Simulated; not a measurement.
Method: DFT PBE, scalar-relativistic, plane waves, PAW. All cells share a 420 eV cutoff and Γ-centred k meshes spaced at most about 0.3 Å⁻¹ (about 0.25 or finer for metals, 2π included). No spin polarisation.

These are static total energies at zero pressure.

Two relaxed structures of ZrSe3:

A.

```cif
data_structure
_symmetry_space_group_name_H-M 'P2_1/m'
_symmetry_Int_Tables_number 11
_cell_length_a 5.4842
_cell_length_b 3.7799
_cell_length_c 10.2856
_cell_angle_alpha 90.000
_cell_angle_beta 97.056
_cell_angle_gamma 90.000
_cell_volume 211.60
loop_
_atom_site_label
_atom_site_type_symbol
_atom_site_symmetry_multiplicity
_atom_site_Wyckoff_symbol
_atom_site_fract_x
_atom_site_fract_y
_atom_site_fract_z
_atom_site_occupancy
Zr1 Zr 2 e 0.28345 0.25000 0.64525 1
Se1 Se 2 e 0.10387 0.75000 0.80497 1
Se2 Se 2 e 0.53685 0.75000 0.80489 1
Se3 Se 2 e 0.23835 0.75000 0.44956 1
```

B.

```cif
data_structure
_symmetry_space_group_name_H-M 'R-3m:H'
_symmetry_Int_Tables_number 166
_cell_length_a 8.0395
_cell_length_b 8.0395
_cell_length_c 7.3056
_cell_angle_alpha 90.000
_cell_angle_beta 90.000
_cell_angle_gamma 120.000
_cell_volume 408.93
loop_
_atom_site_label
_atom_site_type_symbol
_atom_site_symmetry_multiplicity
_atom_site_Wyckoff_symbol
_atom_site_fract_x
_atom_site_fract_y
_atom_site_fract_z
_atom_site_occupancy
Zr1 Zr 3 a 0.00000 0.00000 0.00000 1
Se1 Se 9 d 0.83333 0.16667 0.16667 1
```

Problem. Which would you expect to be lower, and how large is the difference?

Solution. A is lower, by 0.51 eV/atom. A has space group P2_1/m (No. 11), 26.5 Å³/atom and a gap of 0.45 eV on its mesh; B has space group R-3m (No. 166), 34.1 Å³/atom and no gap. Counting Se atoms around Zr (those within 1.25 times the shortest such distance or 1.15 times the sum of covalent radii), A has Zr 8 and B has Zr 6. A holds Se–Se pairs (shortest 2.37 Å); in B the shortest Se–Se distance is 3.36 Å. Origin: A, reached from a cell as deposited in COD, among other starts; B, invented.

Weakly bound directions are ill-defined at this level, which has no dispersion term (P2_1/m), and this can change margins and order among such cells. Kohn–Sham gaps at this level usually fall short of measured ones. Cells relaxed within their symmetry can be saddle points.

The preference for A follows from electron counting. Its Se–Se distance of 2.37 Å is that of a single bond, so the compound reads as Zr⁴⁺(Se₂)²⁻Se²⁻: the zirconium d shell is formally empty, the Se–Se σ* level is pushed above the filled selenium p states, and a gap can open. In B the selenium atoms are too far apart to pair. Closed-shell selenide ions throughout would then require Zr⁶⁺, which is out of reach for a group 4 metal, so holes remain in the selenium p band, consistent with the missing gap.

B also has fewer Se neighbours around Zr and a more open framework with linear Zr–Se–Zr bridges, a geometry that suits selenium poorly. This probably adds to the 0.51 eV/atom penalty, but the total energies do not separate it from the loss of Se–Se bonding. The comparison supports the diselenide-containing structure over this particular alternative, but does not test its stability against decomposition into ZrSe₂ and selenium.
